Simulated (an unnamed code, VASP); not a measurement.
**Two plane-wave programs on TiCo3**

```xyz
4
Lattice="3.6410 0.0000 0.0000 0.0000 3.6410 0.0000 0.0000 0.0000 3.6410" Properties=species:S:1:pos:R:3 pbc="T T T"
Co    1.8205    1.8205    0.0000
Co    1.8205    0.0000    1.8205
Co    0.0000    1.8205    1.8205
Ti    0.0000    0.0000    0.0000
```

Change from the starting cell: volume scaled by 1.06.

Alike in both runs: task single point; functional PBE; k mesh 8 × 8 × 8; occupations fermi-dirac, width 0.05 eV; collinear spin, ferromagnetic start.

|  | VASP | unnamed code |
| --- | --- | --- |
| version | VASP 6.6.1 | unnamed code |
| potentials or method | VASP PAW PBE potentials, release 64 (Co, Ti_sv) | unnamed-code PAW |
| plane-wave cutoff (eV) | 520 | 420 |
| valence electrons in the cell | 39 | 63 |

VASP gave:

- gap on the k mesh at the Fermi level (eV): none
- pressure (GPa): -6.0
- net moment per atom (μB): 0.67
- size of the moment on the site where the two differ most (μB): 0.46

**Question.** Estimate the unnamed code's values.

**Answer.** gap on the k mesh at the Fermi level (eV): none; pressure (GPa): -5.5; net moment per atom (μB): 0.68; size of the moment on the site where the two differ most (μB): 0.42.

Site moments also hang on the region over which each program counts them. A gap of «none» marks a metal or a gap that the smearing closes. The two sets of potentials don't hold the same shells in valence.

Caveats: the starting moments weren't kept (unnamed code).

Cost of the runs:

|  | VASP | unnamed code |
| --- | --- | --- |
| wall time | not given | 6.4 s |
| run on | 1 core | 2 threads |
| processor | Intel Xeon 6975P-C (Granite Rapids) | Arm Neoverse V2 |
| launch command | `mpirun -np 1 vasp_std > vasp.out` | `dft run input.yaml --threads 2 --pin off --max-ram 5120MiB --backend cpu --events-out ev --progress --plain --runs-dir out` |

Each time is that of a single run on a shared host, so it is rough. A time includes anything else that the run computed. The unnamed code was a development build.
